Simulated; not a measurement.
Crystal: YCl.

```
Y Cl
1.0
     1.87615    1.08320    9.17500
    -1.87615    1.08320    9.17500
     0.00000   -2.16639    9.17500
Y Cl
2 2
Direct
  0.78317 0.78317 0.78317
  0.21683 0.21683 0.21683
  0.61170 0.61170 0.61170
  0.38830 0.38830 0.38830
```

Base run:

```yaml
Program: an electronic-structure code
Functional: PBEsol
Potentials_or_basis: all-electron LAPW, scalar-relativistic
Cutoff: 181 eV (chosen from the basis error)
Basis_error_allowed: 0.002 eV/atom
k_mesh: 8 × 8 × 8
Occupations: fermi-dirac, width 0.05 eV
Spin: no spin polarisation
```

Its results: pressure -0.6 GPa; largest force 0.146 eV/Å.

**Question.** The run is repeated on the same cell with these changes: functional from PBEsol to r2SCAN. What comes out?

**Answer.** Pressure 1.6 GPa; largest force 0.202 eV/Å.

Wall time of the runs with 4 atoms in the input: PBEsol band structure, 35 s; r2SCAN band structure, 45 s. They ran on 2 threads of Arm Neoverse V1. This isn't a like-for-like benchmark. The hosts were shared, and the program was a development build.
